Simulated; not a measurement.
## HfCo: strain energy, fitted

HfCo, Pm-3m, a = 3.110 Å. The structure is a COD entry; whether it is the stable form wasn't checked. The program: PBEsol, PAW, 420 eV, Γ-centred 14×14×14 mesh on 2 atoms, Gaussian smearing 0.10 eV; no spin polarisation. Series: strain along c alone, the other axes held, atoms fixed by symmetry; x is the strain in per cent. y is the free energy over the unstrained cell, V0 = 15.040 Å³/atom.

| x (%) | y (meV/atom) |
| --- | --- |
| -6.0 | ? |
| -4.0 | 17.28 |
| -2.0 | 4.10 |
| 0.0 | 0.00 |
| 2.0 | 4.31 |
| 4.0 | 17.70 |
| 6.0 | 39.18 |

Problem. Fit y = c2 x² + c3 x³ to the other rows, turn c2 into a modulus, and predict the missing energy.

Solution. Least squares on the rows shown. y = 1.0846 x² + 0.0010494 x³. In eV per unit strain² c2 is 10.85; this is C33 with relaxed ions (E = ½ C33 V0 ε²): 2 × 10.85 × 160.2 / (15.040) = 231 GPa. At x = -6.0 the fit asked for gives 38.82 meV/atom. The run gave 41.67 meV/atom, so the fit is 2.85 meV/atom too low, 6.8 % of the span of the series, against an rms of 0.17 meV/atom on the fitted rows. The row lies outside the fitted range. With a term in x⁴ added, a fit to the same known rows predicts 38.00 meV/atom, further off still.

Spin polarisation was left out, and a magnetic state may lie lower. Spin–orbit coupling is left out, which can shift energies with elements as heavy as these.

Time and hardware: 7 of the runs behind this (PBEsol single point; inputs of 2 atoms) needed 5.7 to 11 s of wall time each (median 10 s), on one thread (processor not recorded). The program was a development build.
